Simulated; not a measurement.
The system is LaSb.

```xyz
2
Lattice="0.0000 3.2450 3.2450 3.2450 0.0000 3.2450 3.2450 3.2450 0.0000" Properties=species:S:1:pos:R:3 pbc="T T T"
La    0.0000    0.0000    0.0000
Sb    3.2450    3.2450    3.2450
```

Base run:

- Program: an electronic-structure code
- Functional: HF
- Potentials or basis: built-in PAW
- Cutoff: 420 eV (not typed: the program's choice for these potentials)
- k mesh: 4 × 4 × 4
- Occupations: fermi-dirac, width 0.05 eV
- Spin: no spin polarisation

Its results: band gap on the k mesh 3.71 eV, indirect (least direct gap 4.96 eV); pressure 9.7 GPa.

Question: The run is repeated on the same cell with these changes: functional from HF to r2SCAN50; cutoff from 420 eV (not typed: the program's choice for these potentials) to 500 eV (not typed: the program's choice for these potentials). What comes out?

Answer: Band gap on the k mesh 1.23 eV, indirect (least direct gap 2.20 eV); pressure 2.0 GPa.

Caveats: the magnetic or orbital state may not be the lowest; spin-orbit coupling is left out, which moves the levels of the heavy elements; the PAW data sets come from PBE, with cores solved anew for the run's functional, which leaves a small shift of forces and pressure; the thresholds are loose for stress.

Wall time of the runs with 2 atoms in the input: HF band structure, 2.6 min; r2SCAN50 band structure, 4 min. They ran on 2 threads of AMD EPYC 7R43 (Zen 3). Each time covers all that its run computed. The hosts were shared with other jobs. The program was a development build.
